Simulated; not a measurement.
Input, command and steps of a relaxation.

```yaml
crystal:
  lattice:
    - [-3.1878588064, 3.1878588064, 2.5597455749]
    - [3.1878588064, -3.1878588064, 2.5597455749]
    - [3.1878588064, 3.1878588064, -2.5597455749]
  atoms:
    - { symbol: Zr, position: [0.662655942, 0.162655942, 0.8253118841] }
    - { symbol: Zr, position: [0.162655942, 0.337344058, 0.5] }
    - { symbol: Zr, position: [0.337344058, 0.837344058, 0.1746881159] }
    - { symbol: Zr, position: [0.837344058, 0.662655942, 0.5] }
    - { symbol: Ni, position: [0.25, 0.25, 0.0] }
    - { symbol: Ni, position: [0.75, 0.75, 0.0] }
basis:
  ecutwfc: 420
kpoints:
  mp_grid: { grid: [10, 10, 10] }
hamiltonian:
  xc: pbe
scf:
  occupations: { method: gaussian, width: 0.1 }
output:
  forces: true
  stress: true
  eigenvalues: true
relax:
  adjacent_minimum: "off"
  f_tol: 0.01
  max_steps: 30
  cell: { stress_tol: 0.1, fix: [volume] }
```

```bash
dft run input.yaml --threads 1 --pin off --max-ram 2560MiB --backend cpu --events-out ev --progress --plain --runs-dir out
```

Computed with DFT PBE, scalar-relativistic, plane waves, PAW.

The volume is held at 0.94 times that of the relaxed cell.

Of 5 frames 4 are shown, positions in Å and forces in eV/Å; the SCF threshold varies from step to step. Steps run on the plane waves of an earlier cell, with a Pulay correction in the pressure. The basis is chosen afresh for the last frame, the zero of the energies, and at times for earlier ones too; energy and pressure step there, also at an unchanged geometry. The mark taken_back stands on steps that the optimiser undid.

```xyz
6
Lattice="-3.1879 3.1879 2.5597 3.1879 -3.1879 2.5597 3.1879 3.1879 -2.5597" Properties=species:S:1:pos:R:3:forces:R:3 pbc="T T T" step=1 free_energy_over_end_meV_per_atom=0.16 pressure_GPa=8.38
Zr    1.0370    4.2249    0.0000   -0.0375   -0.0375    0.0000
Zr    2.1508    1.0370    0.0000    0.0375   -0.0375    0.0000
Zr    2.1508   -1.0370    2.5597    0.0375    0.0375    0.0000
Zr    1.0370    2.1508    2.5597   -0.0375    0.0375    0.0000
Ni    0.0000    0.0000    1.2799    0.0000    0.0000    0.0000
Ni    0.0000    0.0000    3.8396    0.0000    0.0000    0.0000
6
Lattice="-3.1912 3.1912 2.5543 3.1912 -3.1912 2.5543 3.1912 3.1912 -2.5543" Properties=species:S:1:pos:R:3:forces:R:3 pbc="T T T" step=2 free_energy_over_end_meV_per_atom=0.46 pressure_GPa=8.19 taken_back
Zr    1.0268    4.2181    0.0000    0.0902    0.0902    0.0000
Zr    2.1644    1.0268    0.0000   -0.0902    0.0902    0.0000
Zr    2.1644   -1.0268    2.5543   -0.0902   -0.0902    0.0000
Zr    1.0268    2.1644    2.5543    0.0902   -0.0902    0.0000
Ni    0.0000    0.0000    1.2772    0.0000    0.0000    0.0000
Ni    0.0000    0.0000    3.8315    0.0000    0.0000    0.0000
6
Lattice="-3.1910 3.1910 2.5548 3.1910 -3.1910 2.5548 3.1910 3.1910 -2.5548" Properties=species:S:1:pos:R:3:forces:R:3 pbc="T T T" step=3 free_energy_over_end_meV_per_atom=0.01 pressure_GPa=8.31
Zr    1.0347    4.2256    0.0000   -0.0031   -0.0031    0.0000
Zr    2.1563    1.0347    0.0000    0.0031   -0.0031    0.0000
Zr    2.1563   -1.0347    2.5548    0.0031    0.0031    0.0000
Zr    1.0347    2.1563    2.5548   -0.0031    0.0031    0.0000
Ni    0.0000    0.0000    1.2774    0.0000    0.0000    0.0000
Ni    0.0000    0.0000    3.8321    0.0000    0.0000    0.0000
6
Lattice="-3.1927 3.1927 2.5519 3.1927 -3.1927 2.5519 3.1927 3.1927 -2.5519" Properties=species:S:1:pos:R:3:forces:R:3 pbc="T T T" step=5 free_energy_over_end_meV_per_atom=0.00 pressure_GPa=8.29
Zr    1.0347    4.2274    0.0000    0.0003    0.0003    0.0000
Zr    2.1581    1.0347    0.0000   -0.0003    0.0003    0.0000
Zr    2.1581   -1.0347    2.5519   -0.0003   -0.0003    0.0000
Zr    1.0347    2.1581    2.5519    0.0003   -0.0003    0.0000
Ni    0.0000    0.0000    1.2760    0.0000    0.0000    0.0000
Ni    0.0000    0.0000    3.8279    0.0000    0.0000    0.0000
```

The run took 2.6 min on 1 thread of Intel(R) Xeon(R) Platinum 8259CL CPU @ 2.50GHz (Skylake/Cascade Lake) (shared host), peak memory 0.7 GiB.

Spin polarisation was left out, and a magnetic state may lie lower.